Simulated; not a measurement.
HfSiPt: relaxation

Launch command:

```bash
dft run input.yaml --threads 2 --pin off --max-ram 3584MiB --backend cpu --events-out ev --progress --plain --runs-dir out
```

input.yaml:

```yaml
crystal:
  lattice:
    - [6.54463994, 0.0, 0.0]
    - [0.0, 3.88041486, 0.0]
    - [0.0, 0.0, 7.50100281]
  atoms:
    - { symbol: Si, position: [0.7573, 0.25, 0.6223] }
    - { symbol: Si, position: [0.7427, 0.75, 0.1223] }
    - { symbol: Si, position: [0.2573, 0.25, 0.8777] }
    - { symbol: Si, position: [0.2427, 0.75, 0.3777] }
    - { symbol: Hf, position: [0.0257, 0.25, 0.1779] }
    - { symbol: Hf, position: [0.4743, 0.75, 0.6779] }
    - { symbol: Hf, position: [0.5257, 0.25, 0.3221] }
    - { symbol: Hf, position: [0.9743, 0.75, 0.8221] }
    - { symbol: Pt, position: [0.1448, 0.25, 0.5631] }
    - { symbol: Pt, position: [0.3552, 0.75, 0.0631] }
    - { symbol: Pt, position: [0.6448, 0.25, 0.9369] }
    - { symbol: Pt, position: [0.8552, 0.75, 0.4369] }
  symmetry: { tolerance: 0.0003 }
kpoints:
  mp_grid: { grid: [4, 6, 3], shift: [0, 0, 0] }
magnetization:
  spin_polarized: false
scf:
  occupations: { method: fermi_dirac }
  lower_state_search: "off"
hamiltonian:
  pseudopotentials: { kind: paw }
  xc: r2scan
basis:
  ecutwfc: 500
  fft_grid_basis: typed
relax:
  max_steps: 40
  cell: { p_target: 0.0 }
output:
  forces: true
  stress: true
  eigenvalues: true
  bader: true
  populations: true
  elf: true
  write_potential: true
  volumetric_format: npy
  dos:
    e_range: [-12, 8]
    de: 0.05
    projected: { site_lists: { Hf: [Hf], Pt: [Pt], Si: [Si] } }
checkpoint:
  read: saved_state
```

Origin of the cell: a database entry, scaled a little.

The smearing width isn't typed, so it takes its default of 0.1 eV.

The saved state is a converged single point of the same cell.

Steps («new basis» is an SCF on plane waves selected anew at the same cell):

```tsv
step	ΔF (meV/atom)	max force component (eV/Å)	P (GPa)	volume (Å³)	SCF iterations	step was
1	0.0	0.215	1.63	190.49	7	accepted
2	1.3	0.103	-2.49	194.58	8	rejected
3	-1.9	0.041	-0.21	192.23	11	accepted
4	-2.0	0.023	-0.05	192.06	7	accepted
5	-2.0	0.010	0.04	191.97	6	accepted
6	-2.0	0.002	0.00	192.01	6	accepted
7	-2.0	0.002	0.00	192.01	6	new basis
```

Before:

Space group Pnma (No. 62); the run's cell has a = 6.545 Å, b = 3.880 Å, c = 7.501 Å, α = 90.00°, β = 90.00°, γ = 90.00°. Shortest distances: Pt–Si 2.47 Å, Hf–Si 2.71 Å, Pt–Pt 2.87 Å, Hf–Pt 2.96 Å, Hf–Hf 3.32 Å.

After:

Space group Pnma (No. 62); the run's cell has a = 6.564 Å, b = 3.887 Å, c = 7.526 Å, α = 90.00°, β = 90.00°, γ = 90.00°. Shortest distances: Pt–Si 2.47 Å, Hf–Si 2.73 Å, Pt–Pt 2.90 Å, Hf–Pt 2.96 Å, Hf–Hf 3.31 Å.

```xyz
12
Lattice="6.5642 0.0000 0.0000 0.0000 3.8865 0.0000 0.0000 0.0000 7.5263" Properties=species:S:1:pos:R:3 pbc="T T T"
Si    4.9970    0.9716    4.6848
Si    4.8493    2.9149    0.9217
Si    1.7149    0.9716    6.6046
Si    1.5672    2.9149    2.8415
Hf    0.1656    0.9716    1.3316
Hf    3.1165    2.9149    5.0948
Hf    3.4477    0.9716    2.4315
Hf    6.3986    2.9149    6.1946
Pt    0.9539    0.9716    4.2564
Pt    2.3282    2.9149    0.4932
Pt    4.2360    0.9716    7.0330
Pt    5.6103    2.9149    3.2699
```

```
Free energy lowered by  : 2.0 meV/atom
Volume change           : 0.79 %
Final pressure          : 0.00 GPa
Relaxation steps listed : 7
```

Caveats: no moments, though an odd count or open d shells may carry them; no spin-orbit coupling, though heavy elements are present; the relaxation held the start's symmetry, so the end may be a saddle point.

The run took 5.6 min on 2 threads of Intel(R) Xeon(R) Platinum 8259CL CPU @ 2.50GHz (Skylake/Cascade Lake), with other jobs on the host, peak memory 1.4 GiB, from a saved density.
